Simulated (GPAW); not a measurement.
Set up this calculation in GPAW 26.7.0, as an ASE script.

```
Task                : single point
Functional          : PBE
Potentials or basis : GPAW PAW data sets (gpaw-data 1.2.1)
Cutoff              : 800 eV
Basis               : pw
k mesh              : 8 × 8 × 8
Occupations         : gaussian, width 0.03 eV
Spin                : no spin polarisation
Maxiter             : 150
```

The structure of LuAs lies in POSCAR:

```
LuAs
1.0
    0.0000000000      2.8381907470      2.8381907470
    2.8381907470      0.0000000000      2.8381907470
    2.8381907470      2.8381907470      0.0000000000
Lu As
1 1
Direct
    0.5000000000      0.5000000000      0.5000000000
    0.0000000000      0.0000000000      0.0000000000
```

The cell is a database's computed one.

The input as run:

run.py

```python
from ase.dft.bandgap import bandgap
from ase.io import read, write
from ase.units import GPa
from gpaw import GPAW, PW

atoms = read('POSCAR')

calc = GPAW(mode=PW(800),
            xc='PBE',
            kpts={'size': (8, 8, 8), 'gamma': True},
            occupations={'name': 'methfessel-paxton', 'order': 0, 'width': 0.03},
            nbands=29,
            convergence={'density': 1e-05, 'energy': 1e-05},
            maxiter=150,
            txt='gpaw.txt')
atoms.calc = calc
energy = atoms.get_potential_energy()
forces = atoms.get_forces()
stress = atoms.get_stress()
calc.write('gs.gpw')
write('result.traj', atoms)
print(f'Energy: {energy:.6f} eV')
print('Forces (eV/A):')
print(forces.round(4))
print('Stress (GPa):', (stress / GPa).round(3))
print('Fermi level:', round(calc.get_fermi_level(), 4), 'eV')
print(f'Gap: {bandgap(calc)[0]:.4f} eV, direct: {bandgap(calc, direct=True)[0]:.4f} eV')
```

Potentials or basis: GPAW PAW data sets (gpaw-data 1.2.1), pw.

Run with:

```bash
$ OMP_NUM_THREADS=1 python run.py
```

Results of the run:

```yaml
Pressure: 1.0 GPa
Band_gap_on_the_k_mesh: none (metal or under the smearing width)
```

Caveat: one-centre terms of the f shell are cut off.

It took 44 s on 1 thread of Arm Neoverse V1, with other jobs on the host, peak memory 0.22 GiB.
